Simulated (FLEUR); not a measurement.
# Hf (Im-3m) in FLEUR: a series of runs, part 2 of 2

FLEUR MaX-R8.1 (later development tree).

### 5 Equation of state, r2SCAN, 23.52 Å³/atom

The input, inp.xml:

```xml
<?xml version="1.0" encoding="UTF-8" standalone="no"?>
<fleurInput fleurInputVersion="0.39">
   <comment>
      Hf                                                                                                  
   </comment>
   <calculationSetup>
      <cutoffs Kmax="4.1" Gmax="12.7" GmaxXC="12.7" numbands="0"/>
      <scfLoop itmax="80" minDistance="0.0001" maxIterBroyd="30" imix="Anderson" alpha="0.05" precondParam="0.0" spinf="2.0" sdNocoIR="T"/>
      <coreElectrons ctail="F" frcor="F" kcrel="0" coretail_lmax="0"/>
      <xcFunctional name="LibXC" relativisticCorrections="F">
         <LibXCName exchange="mgga_x_r2scan" correlation="mgga_c_r2scan"/>
         <AuxGGA exchange="117" correlation="130"/>
      </xcFunctional>
      <magnetism jspins="1"/>
      <soc l_soc="F" theta="0.0" phi="0.0" spav="F"/>
      <expertModes spex="0" secvar="F"/>
      <geometryOptimization l_f="F" forcealpha="1.0" forcemix="BFGS" epsdisp="0.00001" epsforce="0.00001"/>
      <ldaU l_linMix="F" mixParam="0.05" spinf="1.0"/>
   </calculationSetup>
   <cell>
      <bzIntegration valenceElectrons="26.0" mode="hist" fermiSmearingEnergy="0.00183747">
         <kPointListSelection listName="default-1"/>
         <!-- k-points included here -->
         <xi:include xmlns:xi="http://www.w3.org/2001/XInclude" href="kpts.xml"> </xi:include>
      </bzIntegration>
      <!-- symmetry operations included here -->
      <xi:include xmlns:xi="http://www.w3.org/2001/XInclude" href="sym.xml"> </xi:include>
      <bulkLattice scale="1.0000000000">
         <bravaisMatrix>
            <row-1>   -3.4109556549029998     3.4109556549029998     3.4109556549029998</row-1>
            <row-2>    3.4109556549029998    -3.4109556549029998     3.4109556549029998</row-2>
            <row-3>    3.4109556549029998     3.4109556549029998    -3.4109556549029998</row-3>
         </bravaisMatrix>
      </bulkLattice>
   </cell>
   <atomSpecies>
      <species name="Hafnium (Hf)" element="Hf" atomicNumber="72">
         <mtSphere radius="2.66" gridPoints="879" logIncrement="0.015"/>
         <atomicCutoffs lmax="10" lnonsphr="10"/>
         <electronConfig flipSpins="F">
            <coreConfig>(1s1/2) (2s1/2) (2p1/2) (2p3/2) (3s1/2) (3p1/2) (3p3/2) (4s1/2) (3d3/2) (3d5/2) (4p1/2) (4p3/2) (4d3/2) (4d5/2)</coreConfig>
            <valenceConfig>(5s1/2) (5p1/2) (5p3/2) (6s1/2) (4f5/2) (4f7/2) (5d3/2) (5d5/2)</valenceConfig>
            <stateOccupation state="(5d3/2)" spinUp="0.400000" spinDown="0.400000"/>
            <stateOccupation state="(5d5/2)" spinUp="0.600000" spinDown="0.600000"/>
         </electronConfig>
         <energyParameters s="6" p="6" d="5" f="4"/>
         <lo type="SCLO" l="0" n="5" eDeriv="0"/>
         <lo type="SCLO" l="1" n="5" eDeriv="0"/>
         <lo type="SCLO" l="2" n="5" eDeriv="2"/>
         <lo type="SCLO" l="3" n="4" eDeriv="2"/>
      </species>
   </atomSpecies>
   <atomGroups>
      <atomGroup species="Hafnium (Hf)">
         <relPos label="                   1">.0000000000 .0000000000 .0000000000</relPos>
         <force calculate="T" relaxXYZ="TTT"/>
      </atomGroup>
   </atomGroups>
   <output dos="F" band="F" slice="F">
      <checks vchk="F" cdinf="F"/>
      <bandDOS minEnergy="-.5*Htr" maxEnergy="0.5*Htr" sigma="0.015" storeEVData="T"/>
      <vacuumDOS vacdos="F" integ="F" star="F" nstars="0" locx1="0.0" locy1="0.0" locx2="0.0" locy2="0.0" nstm="0" tworkf="0.0"/>
      <unfoldingBand unfoldBand="F" supercellX="1" supercellY="1" supercellZ="1"/>
      <plotting iplot="0" polar="F">
         <plot TwoD="T" vec1="  1.0  0.0  0.0" vec2="  0.0  1.0  0.0" vec3="  0.0  0.0  1.0" zero="  0.0  0.0  0.0" file="plot"/>
      </plotting>
      <chargeDensitySlicing numkpt="0" minEigenval="0.0" maxEigenval="0.0" nnne="0" pallst="F"/>
      <specialOutput eonly="F"/>
      <moessbauerParams electricFieldGradient="T" isomerShift="T" coreHyperfine="T" valenceHyperfine="T"/>
      <magneticCircularDichroism mcd="F" energyLo="-10.0" energyUp="0.0"/>
   </output>
  <!-- We include the file relax.xml here to enable relaxations (see documentation) -->
  <xi:include xmlns:xi="http://www.w3.org/2001/XInclude" href="relax.xml"> <xi:fallback/> </xi:include>
</fleurInput>
```

Run with:

```sh
$ inpgen -f crystal.txt -profile fastHighL
$ # inp.xml edited to the form shown
$ fleur_MPI
```

Run time: 22 s. Hardware: 1 thread of Arm Neoverse V1, shared host; peak memory 0.08 GiB.

The run converged. Its results:

- Free energy: -410800.3192 eV
- Band gap on the k mesh: none (metal or under the smearing width)
- Valence electrons inside the program's atomic spheres: Hf 23.96 (radii Hf 2.66 bohr)

Caveat: the meta-GGA is that of a development version, with a GGA for the radial functions and cores and without core tails.

### 6 Equation of state, r2SCAN, 24.46 Å³/atom (volume scaled by 1.04)

Edit inp.xml of step 5 so:

```diff
@@ -27,3 +27,3 @@
       <xi:include xmlns:xi="http://www.w3.org/2001/XInclude" href="sym.xml"> </xi:include>
-      <bulkLattice scale="1.0000000000">
+      <bulkLattice scale="1.0131594038">
          <bravaisMatrix>
```

Potentials or basis: all-electron, FLAPW.

Run with:

```sh
$ inpgen -f crystal.txt -profile fastHighL
$ # inp.xml edited to the form shown
$ fleur_MPI
```

Wall time 22 s (1 thread of Arm Neoverse V1, shared host); peak memory 0.08 GiB.

Results (log left out):

| Item | Value |
| --- | --- |
| Free energy | -410800.2771 eV |
| Band gap on the k mesh | none (metal or under the smearing width) |
| Valence electrons inside the program's atomic spheres | Hf 23.90 (radii Hf 2.66 bohr) |

Caveat: the meta-GGA is that of a development version, with a GGA for the radial functions and cores and without core tails.

### 7 Equation of state, r2SCAN, 24.93 Å³/atom (volume scaled by 1.06)

Edit inp.xml of step 6 so:

```diff
@@ -27,3 +27,3 @@
       <xi:include xmlns:xi="http://www.w3.org/2001/XInclude" href="sym.xml"> </xi:include>
-      <bulkLattice scale="1.0131594038">
+      <bulkLattice scale="1.0196128224">
          <bravaisMatrix>
```

Run with:

```sh
$ inpgen -f crystal.txt -profile fastHighL
$ # inp.xml edited to the form shown
$ fleur_MPI
```

Wall time 23 s (1 thread of Arm Neoverse V1, shared host); peak memory 0.08 GiB.

The run converged. Its results:

| Item | Value |
| --- | --- |
| Free energy | -410800.2496 eV |
| Band gap on the k mesh | none (metal or under the smearing width) |
| Valence electrons inside the program's atomic spheres | Hf 23.87 (radii Hf 2.66 bohr) |

Caveat: the meta-GGA is that of a development version, with a GGA for the radial functions and cores and without core tails.

### 8 Equation of state, r2SCAN

No new run: the results of the series are fitted here.

Results:

```yaml
Equilibrium_volume: "22.15 Å³/atom (rough: see the caveat)"
Bulk_modulus: 101 GPa (rough)
```

Energy against volume, from the lowest point:
```csv
volume (Å³/atom),energy (meV/atom)
22.112,0.00
22.582,2.56
23.523,24.77
24.464,66.84
24.934,94.39
```

Caveat: the minimum lies near or beyond the end of the volumes run; the meta-GGA is that of a development version, with a GGA for the radial functions and cores and without core tails.
